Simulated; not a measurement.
# ZnNi

```
Zn Ni
1.0
     2.88913    0.00000    0.00000
     0.00000    2.88913    0.00000
     0.00000    0.00000    2.88913
Zn Ni
1 1
Direct
  0.50000 0.50000 0.50000
  0.00000 0.00000 0.00000
```

Atoms are numbered in the order listed.

Conventional cell: a = 2.889 Å, b = 2.889 Å, c = 2.889 Å, α = 90.00°, β = 90.00°, γ = 90.00°. Zn (atom 1) has 8 Ni at 2.50 Å as nearest neighbours. Ni (atom 2) is surrounded by 8 Zn at 2.50 Å.

The cell is the one relaxed in the Materials Project (mp-1486), not relaxed further here; entries there can be hypothetical.

Spin polarisation is left out, and whether a magnetic state lies lower isn't shown here.

Levels of theory: DFT, r2SCAN, all-electron LAPW, scalar-relativistic; DFT, r2SCAN, PAW with the program's default frozen-core files, scalar-relativistic.

For LAPW: a Γ-centred 13×13×13 k mesh, Fermi–Dirac smearing of 0.08 eV, basis error target 1 meV/atom, no spin polarisation. PAW takes a cutoff of 500 eV at this cell (files made with PBE, cores remade for this functional). The runs share mesh, smearing and spin set-up. Values come from LAPW unless marked.

| Quantity | Value |
| --- | --- |
| Pressure at this cell | -64.4 kbar |
| Band gap | none: bands cross the Fermi level, a metal |
| Density of states at the Fermi level (0.2 eV bin) | 1.38 states/eV per cell |
| Löwdin charges (with 0.69 e of the cell spilling out of the atomic basis, so their sizes and signs hang on that basis) | Zn1 0.81, Ni2 -0.12 e |
| Bader charges (from the PAW run) | Zn1 +0.23, Ni2 -0.23 e |
| Volume per atom | 12.06 Å³ |

Time and hardware: of two timed runs behind this (inputs of 2 atoms), the shorter needed 27 s of wall time and the longer 32 s, on one thread (processor not recorded). The program was a development build.
